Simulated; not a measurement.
Deforming SrGaSnH

```yaml
crystal:
  lattice:
    - [4.48290, 0.00000, 0.00000]
    - [-2.24145, 3.88231, 0.00000]
    - [0.00000, 0.00000, 5.19120]
  atoms:
    - { symbol: Sr, position: [0.00000, 0.00000, 0.00000] }
    - { symbol: Ga, position: [0.66667, 0.33333, 0.60060] }
    - { symbol: Sn, position: [0.33333, 0.66667, 0.45210] }
    - { symbol: H, position: [0.66667, 0.33333, 0.93660] }
```

Atoms are numbered in the order listed.

The geometry is COD entry 4124022, unchecked; take it as a test cell.

Spin–orbit coupling is left out, though it moves levels of the heavy atoms by tenths of an eV or more.

Computed with DFT, LDA, all-electron LAPW, scalar-relativistic.

Settings: a Γ-centred 7×7×5 k mesh, Fermi–Dirac smearing of 0.03 eV, basis error target 1 meV/atom, no spin polarisation.

The unchanged cell is at -3.96 GPa.

x, y and z are the Cartesian axes of the cell as listed; fractional coordinates follow a strain, and an engineering shear is twice the off-diagonal strain component.

Question: One change gave: energy change under 1 meV/atom; stress change (xx, yy, zz, yz, xz, xy) 0.11, -0.09, 0.01, -0.29, -0.19, -0.28 GPa, compression positive; change of the force on Sn3 (0.007, 0.036, 0.000) eV/Å. Which change was it?
A. equal xy, yz and zx engineering shear strains of +2 %
B. equal xy, yz and zx engineering shear strains of -1 %
C. equal xy, yz and zx engineering shear strains of -2 %
D. equal xy, yz and zx engineering shear strains of +1 %

Answer: D. For equal xy, yz and zx engineering shear strains of -2 %: energy change +2 meV/atom; stress change (xx, yy, zz, yz, xz, xy) -0.19, 0.26, 0.03, 0.58, 0.37, 0.56 GPa, compression positive; change of the force on Sn3 (-0.018, -0.072, -0.001) eV/Å. For equal xy, yz and zx engineering shear strains of -1 %: energy change under 1 meV/atom; stress change (xx, yy, zz, yz, xz, xy) -0.10, 0.11, 0.01, 0.29, 0.19, 0.28 GPa, compression positive; change of the force on Sn3 (-0.008, -0.036, 0.000) eV/Å. For equal xy, yz and zx engineering shear strains of +2 %: energy change +2 meV/atom; stress change (xx, yy, zz, yz, xz, xy) 0.22, -0.15, 0.03, -0.57, -0.37, -0.56 GPa, compression positive; change of the force on Sn3 (0.013, 0.071, -0.001) eV/Å.

Timing: 5 timed runs behind this (inputs of 4 atoms) took 62 s to 3.7 min of wall time each (median 3 min), on one thread of Intel Xeon 6975P-C (Granite Rapids). Launch command: `dft run input.yaml --threads 1 --pin off --max-ram 4096MiB --backend cpu --events-out ev --progress --plain --runs-dir out`. The hosts were shared, so the times are rough. The program was a development build.
